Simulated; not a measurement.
**In₃GaN₄, one structure, two calculations**

Cell: a Materials Project structure (computed, not necessarily an observed phase).

```cif
data_In3GaN4
_symmetry_space_group_name_H-M 'P6_3mc'
_symmetry_Int_Tables_number 186
_cell_length_a 6.9715
_cell_length_b 6.9715
_cell_length_c 5.6681
_cell_angle_alpha 90.000
_cell_angle_beta 90.000
_cell_angle_gamma 120.000
loop_
_atom_site_label
_atom_site_type_symbol
_atom_site_symmetry_multiplicity
_atom_site_Wyckoff_symbol
_atom_site_fract_x
_atom_site_fract_y
_atom_site_fract_z
In In 6 c 0.1696 0.8304 0.4991
Ga Ga 2 b 0.6667 0.3333 0.4994
N9 N 6 c 0.1770 0.8230 0.8858
N12 N 2 b 0.6667 0.3333 0.8461
```

One atom of each set is listed.

First run. The numbers come from a DFT calculation (PBE, plane waves and PAW, scalar-relativistic, 420 eV cutoff, Γ-centred 5×5×5 k-points, Fermi–Dirac smearing 0.02 eV).

```
site  V_zz (10²¹ V/m²)     η
  In              3.69  0.15
  Ga             -0.74  0.00
  N9              0.77  0.41
 N12              0.89  0.00
```

Second run. The same atoms and settings, except that the cutoff is 550 eV, the mesh is 6×6×6 and the Fermi–Dirac smearing is 0.05 eV.

**Question.** Given the first result, estimate the second.

**Answer.** 

```tsv
site	V_zz	η	change of V_zz
In	3.69	0.14	0.00
Ga	-0.73	0.00	+0.01
N9	0.77	0.43	0.00
N12	0.89	0.00	0.00
```

No V_zz moves by more than 0.01.

Without spin–orbit coupling (the program notes it for In) the gradients can shift by some per cent, and by up to a factor of two, as the program warns. Semilocal functionals make gaps too small and can close them, so the real compound need not be a metal.

Of two timed runs behind this (inputs of 16 atoms), the shorter took 55 s of wall time and the longer 1.8 min, on one thread of Arm Neoverse V1. Launch command: `dft run input.yaml --threads 1 --pin off --max-ram 2560MiB --backend cpu --events-out ev --progress --plain --runs-dir out`. The hosts were shared, and the program was a development build.
